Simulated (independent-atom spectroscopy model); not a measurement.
Calculated thin-foil intensities (RBEB ionisation, xraylib yields and rates) for an ideal detector. Only a fixed set of main lines is modelled (Kα, Kβ; from Sc Lℓ, Lη, Lα, Lβ1-4,6,15, Lγ1-3; from Gd Mα and Mβ, which are rough), and Siegbahn partners within 80 eV are merged at their weighted mean. Lines under 0.5 % are left out. Conditions: 100 keV beam, spectrum up to 20 keV.

**Question.** Which composition gives this spectrum?

| energy (keV) | relative intensity |
| --- | --- |
| 0.615 | 5.5 |
| 0.628 | 1.5 |
| 0.705 | 51.5 |
| 0.718 | 14.7 |
| 0.792 | 2.9 |
| 1.709 | 100.0 |
| 1.766 | 31.3 |
| 6.400 | 62.2 |
| 7.058 | 8.4 |
| 7.173 | 2.2 |
| 8.140 | 48.1 |
| 8.428 | 0.53 |
| 9.213 | 3.7 |
| 9.316 | 0.53 |
| 9.343 | 19.9 |
| 9.488 | 4.7 |
| 9.651 | 8.4 |
| 10.895 | 3.7 |
| 11.251 | 2.1 |

In this model the signal per atom, relative to the largest, is 0.533 for the peak at 6.400, 1.00 for the peak at 1.709.

A. TaFe₂
B. Ta₆Fe₇
C. Ta₇Fe₆
D. Ta₁₂Fe₇

**Answer.** B. Assignments: 0.615 Fe Lℓ, 0.628 Fe Lη, 0.705 Fe Lα1,2, 0.718 Fe Lβ1, 0.792 Fe Lβ3,4, 1.709 Ta Mα1,2, 1.766 Ta Mβ, 6.400 Fe Kα1,2, 7.058 Fe Kβ1,3, 7.173 Ta Lℓ, 8.140 Ta Lα1,2, 8.428 Ta Lη, 9.213 Ta Lβ4, 9.316 Ta Lβ6, 9.343 Ta Lβ1, 9.488 Ta Lβ3, 9.651 Ta Lβ2,15, 10.895 Ta Lγ1, 11.251 Ta Lγ2,3. Intensity over signal per atom gives Fe 62.2/0.533 ≈ 120, Ta 100.0/1.00 ≈ 100, in the ratio 7 : 6.
